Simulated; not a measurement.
The system is NbTe2.

```
CELL_PARAMETERS angstrom
3.72046 0.00000 0.00000
-1.86023 3.22202 0.00000
0.00000 0.00000 7.14827
ATOMIC_POSITIONS crystal
Te 0.33333 0.66667 0.25437
Te 0.66667 0.33333 0.74563
Nb 0.00000 0.00000 0.00000
```

Measurements of this composition are mostly on another form, of space group No. 12.

Base run:

| Item | Value |
| --- | --- |
| Program | unnamed code |
| Functional | PBEsol |
| Potentials or basis | all-electron LAPW, scalar-relativistic |
| Cutoff | 218 eV (chosen from the basis error) |
| Basis error allowed | 0.002 eV/atom |
| k mesh | 8 × 8 × 4 |
| Occupations | fermi-dirac, width 0.05 eV |
| Spin | no spin polarisation |

Its results: pressure -3.5 GPa; largest force 0.131 eV/Å.

Problem. The run is repeated on the same cell with these changes: functional from PBEsol to LDA. What comes out?

Solution. Pressure -5.1 GPa; largest force 0.311 eV/Å.

LDA binds more tightly than PBEsol, so the same cell stands under less pressure.

Caveats: this functional lacks dispersion, which binds the layers, so the pressure and a relaxed spacing across them are unreliable (some runs).

Wall time of the runs with 3 atoms in the input: LDA band structure, 15 s; PBEsol band structure, 15 s. They ran on 2 threads of Arm Neoverse V2. This isn't a like-for-like benchmark. The hosts were shared, and the program was a development build.
